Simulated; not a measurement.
# PdRh under strains and displacements

Computed with DFT PBE, scalar-relativistic, plane waves, PAW.

Settings: cutoff 420 eV, Γ-centred mesh 18×18×18 on the computed 2-atom cell, Gaussian smearing of 0.10 eV; no spin polarisation.

Reference cell:

```
CELL_PARAMETERS angstrom
1.37921 0.79629 4.49525
-1.37921 0.79629 4.49525
0.00000 -1.59258 4.49525
ATOMIC_POSITIONS crystal
Pd 0.00000 0.00000 0.00000
Rh 0.50000 0.50000 0.50000
```

Each variant moves atoms of this cell by the vectors given, if any (Å), and then applies a symmetric strain (tensor components, Cartesian axes). The reference cell isn't relaxed at this level. Energies are per atom at zero smearing, counted from the reference cell. Pressure is positive in compression.

1. strain (xx yy zz yz xz xy, %) 2.47 2.47 0.97 0.00 0.00 0.00
2. strain (xx yy zz yz xz xy, %) 2.97 2.97 -3.03 0.00 0.00 0.00; moves: Pd1 (0.000, 0.000, -0.250); Rh2 (0.000, 0.000, 0.250)
3. strain (xx yy zz yz xz xy, %) -0.96 -0.96 2.04 0.00 0.00 0.00
4. strain (xx yy zz yz xz xy, %) -2.02 -2.02 -5.02 0.00 0.00 0.00

The reference cell has pressure -2.25 GPa, largest force 0.000 eV/Å and gap none (metal).

| result | ΔE (meV/atom) | P (GPa) | largest force (eV/Å) |
| --- | --- | --- | --- |
| A | 43.0 | -12.10 | 0.00 |
| B | 7.5 | -2.12 | 0.00 |
| C | 75.5 | 21.53 | 0.00 |
| D | 702.0 | 23.24 | 6.14 |

(1) Which variant gave which result?

Spin polarisation was left out, and a magnetic state may lie lower.

Answers

(1) A is 1, B is 3, C is 4, D is 2.

Cost: 5 timed runs behind this (PBE single point; inputs of 2 atoms) needed 28 to 55 s of wall time each (median 35 s), on one thread (processor not recorded). Launch command: `dft run input.yaml --threads 1 --pin off --max-ram 1331MiB --backend cpu --events-out ev --progress --plain --runs-dir out`. The program was a development build.
